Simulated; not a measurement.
**VP, settings compared**

input.yaml:

```yaml
crystal:
  lattice:
    - [1.61149, 2.791182, 0.0]
    - [-1.61149, 2.791182, 0.0]
    - [0.0, 0.0, 6.304069]
  atoms:
    - { symbol: V, position: [0.0, 0.0, 0.0] }
    - { symbol: V, position: [0.0, 0.0, 0.5] }
    - { symbol: P, position: [0.33333, 0.33334, 0.25] }
    - { symbol: P, position: [0.66666, 0.66667, 0.75] }
  symmetry: { tolerance: 0.0003 }
kpoints:
  mp_grid: { grid: [6, 6, 3], shift: [0, 0, 0] }
magnetization:
  spin_polarized: false
scf:
  occupations: { method: gaussian, width: 0.015 }
hamiltonian:
  pseudopotentials: { kind: paw }
  xc: r2scan
basis:
  ecutwfc: 500
output:
  forces: true
  stress: true
  eigenvalues: true
  write_density: true
  write_potential: true
  elf: true
  volumetric_format: npy
```

The command:

```bash
dft run input.yaml --threads 1 --pin off --max-ram 2560MiB --backend cpu --events-out ev --progress --plain --runs-dir out
```

Origin of the cell: a database entry, scaled a little.

Output of this run (shortened):

```
Warning: the atoms were moved onto the symmetric positions of the space group found under crystal.symmetry.tolerance 3.0e-4 (fractional; no operation is sought that the atoms, as they stand i […]
Pseudopotentials: kind: paw
Pseudopotential: V, paw, valence charge 13, recommended cutoff 500 eV (meta_gga), V.paw
Pseudopotential: P, paw, valence charge 5, recommended cutoff 500 eV (meta_gga), P.paw
Functional definition: r2SCAN
  exchange = r2scan_x(k0 = k0, k1 = k1, a1 = a1)
  correlation = r2scan_c
Crystal: 4 atoms, lattice volume = 56.711 Å³
Basis set: ecut = 500 eV, 1421 PW (Γ), exchange–correlation on 96×96×192 points (64 copies of the dense FFT grid, shifted against one another)
Bands: 22, of which v1, the nominal top of the filled ones, is band 18 counted from 1 (17 counted from 0)
Symmetry: 24 space group operations
[… 8 lines left out …]
Initial density: superposition of atomic densities (neutral atoms: chi_scale 0, normalization atom), corrected by the library's trained network
Functional: x = r2scan, c = r2scan; τ floored in thin density (d = 2e-4 eV/Å³)
SCF iter   1: F=—  HF=-7355.777068 eV  Δρ=2.09e-2  dr2=2.65e-1  dr2_τ=4.74e-2
SCF iter   2: F=—  HF=-7355.859288 eV  Δρ=1.21e-2  dr2=8.27e-2  dr2_τ=7.46e-3
SCF iter   3: F=—  HF=-7355.848792 eV  Δρ=2.57e-3  dr2=1.72e-3  dr2_τ=2.45e-4
SCF iter   4: F=—  HF=-7355.851121 eV  Δρ=5.29e-4  dr2=2.15e-4  dr2_τ=2.29e-5
SCF iter   5: F=—  HF=-7355.851137 eV  Δρ=1.27e-4  dr2=8.24e-6  dr2_τ=1.61e-6
SCF iter   6: F=—  HF=-7355.851146 eV  Δρ=7.01e-5  dr2=2.80e-6  dr2_τ=1.17e-7
SCF iter   7: F=—  HF=-7355.851148 eV  Δρ=2.13e-5  dr2=2.92e-7  dr2_τ=1.58e-8
SCF iter   8: F=-7355.851148 eV  HF=-7355.851148 eV  Δρ=4.36e-6  dr2=9.81e-9  dr2_τ=3.71e-10
SCF 1 converged in 8 iterations: F = -7355.851148 eV  dr2 = 9.81e-9
SCF converged after 8 iterations
Free energy (F): -7355.851148 eV
Harris-Foulkes:  -7355.851148 eV  (|F-HF|=1.07e-10)
Internal energy: -7355.848839 eV  (E = F + TS)
E sigma→0 (E₀):  -7355.849994 eV
Entropy (-TS):   -0.002308 eV (-0.577 meV/atom)
Fermi energy:    13.433176 eV
--- Per-component energies (eV) ---
  E_band       = -354.216169
  E_kinetic    = 815.945637
  E_local      = -2395.900786  (includes V_loc(G=0)·N_el)
  E_nonlocal   = -26.050154
  E_hartree    = 1074.222422
  E_xc         = -372.088657
  E_vxc        = -501.715356  (∫ρ·V_xc dr)
  E_paw        = -3394.443897  (= ΣΔE_a)
  E_vpaw       = -425.500070  (= ΣTr[D̂ρ^β])
  E_aug_tail   = 0.000354  (compensation charges beyond the density's cutoff)
  E_vtau       = 30.564792  (kinetic-family band-sum trace: ∫τ·v_τ [+ j·A + Jᵃ·Aᵃ] dr)
  E_ewald      = -3056.820513
  E_core_change = -0.713246  (= ΣΔE_core)
  E_smearing   = -0.002308  (= −TS)
  Σ components = -7355.851148   (vs F -7355.851148, Δ=0.00e0)
--- Forces (eV/Å), atoms counted from 1 ---
  atom   1  V     -0.000000    -0.000000     0.000000
  atom   2  V     -0.000000    -0.000000     0.000000
  atom   3  P      0.000000     0.000000     0.000000
  atom   4  P      0.000000     0.000000     0.000000
  max |Σ_I F_I| component: 0.0 eV/Å
--- Stress (GPa, compression-positive) ---
       -9.043665       0.000000       0.000000
        0.000000      -9.043665       0.000000
        0.000000       0.000000     -12.853962
  P = ⅓ Tr σ = -10.3138 GPa (-103.138 kbar)
```

The same input was run again with these changes:

1. `scf.initial_density.chi_scale` default → 0.0; `hamiltonian.xc` r2scan → pbesol
2. `hamiltonian.xc` r2scan → pbesol
3. `scf.convergence.dr2_threshold` default → 0.0001
4. `basis.ecutwfc` 500 → "550 eV"

| run | end | SCF iterations | P (GPa) | max force component (eV/Å) | moment (μB) | ΔE(σ→0) (meV/atom) |
| --- | --- | --- | --- | --- | --- | --- |
| base | converged | 8 | -10.31 | 0.000 | – | 0 |
| 1 | converged | 8 | -14.07 | 0.000 | – | – |
| 2 | converged | 7 | -14.07 | 0.000 | – | – |
| 3 | converged | 6 | -10.31 | 0.000 | – | 0.00 |
| 4 | converged | 8 | -10.31 | 0.000 | – | -0.52 |

Energies are compared only where functional, datasets, charge and starting cell are the same.

Caveats of the base run: no spin polarisation, so a magnetic state may lie lower; the k mesh is coarse if the cell is a metal.

Run 3: the SCF threshold is loose for forces.

The base run ran for 6.9 s on 1 thread of Arm Neoverse N1, with other jobs on the host, peak memory 0.42 GiB, from the program's own first density.
